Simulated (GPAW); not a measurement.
CsAu:

```
Au Cs
1.0
     4.25800    0.00000    0.00000
     0.00000    4.25800    0.00000
     0.00000    0.00000    4.25800
Au Cs
1 1
Direct
  0.00000 0.00000 0.00000
  0.50000 0.50000 0.50000
```

Base run:

* Program: GPAW 26.7.0
* Functional: PBEsol
* Potentials or basis: PAW data sets generated in the run's folder for this functional
* Cutoff: 600 eV
* Basis: pw
* k mesh: 6 × 6 × 6
* Occupations: fermi-dirac, width 0.05 eV
* Spin: no spin polarisation

Its results: band gap on the k mesh 0.83 eV, indirect (least direct gap 1.46 eV); pressure -0.7 GPa.

Q: The run is repeated on the same cell with these changes: functional from PBEsol to r2SCAN; potentials or basis from PAW data sets generated in the run's folder for this functional to GPAW PAW data sets (gpaw-data 1.2.1). What comes out?

A: Band gap on the k mesh 1.25 eV, indirect (least direct gap 1.79 eV); pressure 0.3 GPa.

Caveats: with these Cu and Au data sets, volumes or pressures lay over 1.5 % or 2 GPa off other programs in two to four cells of ten; spin-orbit coupling is left out, which moves the levels of the heavy elements; the PAW data sets were made with another functional, which shifts forces and pressure a little (some runs).

Wall-clock times with 2 atoms in the input: PBEsol single point, 44 s; r2SCAN band structure, 6.2 min. They ran on one thread of Intel Xeon at 2.5 GHz (Skylake/Cascade Lake). Each time covers all that its run computed. The hosts were shared with other jobs.
